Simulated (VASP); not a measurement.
A run of VASP 6.6.1 is set up as follows.

File INCAR:

```
SYSTEM = ScPt
  PREC = Accurate
  ENCUT = 580
  EDIFF = 1E-7
  ISMEAR = 0
  SIGMA = 0.1
  LREAL = .False.
  LASPH = .True.
  NELM = 60
  ALGO = Normal
  ISIF = 3
  LWAVE = .False.
  LCHARG = .False.
  GGA = PS
  IBRION = 2
  NSW = 90
  EDIFFG = -0.005
```

KPOINTS

```
regular mesh
0
Gamma
  12 12 12
  0 0 0
```

The input POSCAR:

```
ScPt
1.0
    3.2894328500      0.0000000000      0.0000000000
    0.0000000000      3.2894328500      0.0000000000
    0.0000000000      0.0000000000      3.2894328500
Sc Pt
1 1
Direct
    0.5000000000      0.5000000000      0.5000000000
    0.0000000000      0.0000000000      0.0000000000
```

Potentials or basis: VASP PAW PBE potentials, release 64 (Sc_sv, Pt).

Launch:

```bash
$ cat potpaw_PBE.64/Sc_sv/POTCAR potpaw_PBE.64/Pt/POTCAR > POTCAR
$ mpirun -np 1 vasp_std > vasp.out
```

Question: What does it give for the relaxed volume?

Answer: 17.37 Å³/atom.

Question: Estimate the band gap on the k mesh.

Answer: None (metal or under the smearing width).

Final structure:
```xyz
2
Lattice="3.2629 0.0000 0.0000 0.0000 3.2629 0.0000 0.0000 0.0000 3.2629" Properties=species:S:1:pos:R:3 pbc="T T T"
Sc    1.6315    1.6315    1.6315
Pt    0.0000    0.0000    0.0000
```

Caveat: the PAW data sets were made with another functional, which shifts forces and pressure a little. The run has no spin-orbit coupling, so splittings on Pt are missing.

The PBEsol cell relaxation behind this (2 atoms in its input) took 66 s on one MPI rank of AMD EPYC 9R14 (Zen 4). The host was shared with other jobs.
